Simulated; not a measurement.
The system is CuO.

```
Cu O
1.0
     2.30558   -1.72961    0.07281
     2.31576    1.74354    0.04815
    -0.70809   -0.03897    5.12907
Cu O
2 2
Direct
  0.01425 0.47965 0.06043
  0.47088 0.15407 0.47412
  0.56927 0.29603 0.26394
  0.44560 0.57025 0.70150
```

* Program: an electronic-structure code
* Task: relaxation of cell and atoms
* Functional: LDA
* Potentials or basis: built-in PAW
* Cutoff: 420 eV (not typed: the program's choice for these potentials)
* k mesh: 10 × 10 × 5
* Occupations: fermi-dirac, width 0.05 eV
* Spin: no spin polarisation
* Hubbard terms: Cu d U = 4.5 eV

At the start: volume 10.33 Å³/atom.

**Question.** Where does the relaxation end?

**Answer.** It ends after 28 steps and the volume is 10.40 Å³/atom (+0.7 %); space group Cccm (No. 66, to 0.05 Å).

The path:
```tsv
step	energy change (eV)	largest force (eV/Å)	volume (Å³)
1	0.0000	40.4282	41.31
2	-5.5806	14.8945	41.87
3	-7.4497	7.1463	40.72
4	-8.7368	2.4972	39.21
5	-9.1494	0.6378	39.76
6	-9.1980	0.0492	40.55
7	-9.2024	0.0113	40.64
8	-9.2024	0.0043	40.90
9	-9.2027	0.0021	40.87
10	-9.2025	0.0008	40.90
11	-9.2108	0.0009	40.90
12	-9.2156	0.0033	41.17
13	-9.2155	0.0068	41.34
14	-9.2157	0.0003	41.30
15	-9.2224	0.0002	41.30
16	-9.2241	0.0024	41.48
17	-9.2241	0.0002	41.50
18	-9.2268	0.0006	41.50
19	-9.2273	0.0051	41.58
20	-9.2274	0.0026	41.56
21	-9.2274	0.0002	41.57
22	-9.2274	0.0001	41.57
23	-9.2283	0.0004	41.57
24	-9.2285	0.0008	41.58
25	-9.2285	0.0004	41.59
26	-9.2288	0.0002	41.59
27	-9.2288	0.0004	41.60
28	-9.2289	0.0005	41.60
```

Final structure:
```xyz
4
Lattice="2.0314 -2.0156 0.1553 2.0286 2.0183 0.1564 -0.4082 -0.0060 5.0483" Properties=species:S:1:pos:R:3 pbc="T T T"
Cu    1.0143    1.0092    0.0782
Cu    0.8116   -1.0108    2.6018
O     1.9269   -0.0049    1.4179
O     1.7248    0.0016    3.9422
```

Caveat: the electronic state changed during the relaxation; the plane-wave basis is chosen anew once the cell has moved, so the energies of steps on either side of that aren't comparable; the pressure holds a Pulay correction of +0.9 GPa for the finite cutoff; the run has no spin polarisation; U without spin polarisation on a metal has little footing; the PAW data sets come from PBE, with cores solved anew for the run's functional, which leaves a small shift of forces and pressure.

The LDA+U cell relaxation behind this (4 atoms in its input) took 8.4 min (wall time) on 2 threads of Arm Neoverse V2, with a peak memory of 0.67 GiB. Command: `dft run input.yaml --threads 2 --pin off --max-ram 5632MiB --backend cpu --events-out ev --progress --plain --runs-dir out`. The host was shared with other jobs. The program was a development build.
